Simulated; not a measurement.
Mg:

```xyz
4
Lattice="3.1768 0.0000 0.0000 -1.5884 2.7512 0.0000 0.0000 0.0000 10.3189" Properties=species:S:1:pos:R:3 pbc="T T T"
Mg    1.5884    0.9171    7.7391
Mg    0.0000    0.0000    5.1594
Mg    0.0000    1.8341    2.5797
Mg    0.0000    0.0000    0.0000
```

Base run:

```yaml
Program: an electronic-structure code
Functional: PBEsol
Potentials_or_basis: all-electron LAPW, scalar-relativistic
Cutoff: 107 eV
Density_cutoff: 429 eV
Basis_error_allowed: 0.001 eV/atom
k_mesh: 10 × 10 × 3
Occupations: fermi-dirac, width 0.05 eV
Spin: no spin polarisation
```

Its results: pressure 0.2 GPa.

After a change of settings the same cell gave: pressure -1.3 GPa. Which change was it?
A. functional from PBEsol to LDA; basis error allowed from 0.001 eV/atom to 0.002 eV/atom
B. functional from PBEsol to r2SCAN; basis error allowed from 0.001 eV/atom to 0.002 eV/atom
C. potentials or basis from all-electron LAPW, scalar-relativistic to all-electron LAPW, non-relativistic; basis error allowed from 0.001 eV/atom to 0.002 eV/atom
D. functional from PBEsol to PBE; basis error allowed from 0.001 eV/atom to 0.002 eV/atom

A.

Not every run made on this cell is shown here.

Time and hardware: 7 timed runs behind this (inputs of 4 atoms) needed 3.8 to 13 s of wall time each (median 4.4 s), on 2 threads of various Arm Neoverse and Intel Xeon processors. The hosts were shared with other jobs. The program was a development build.
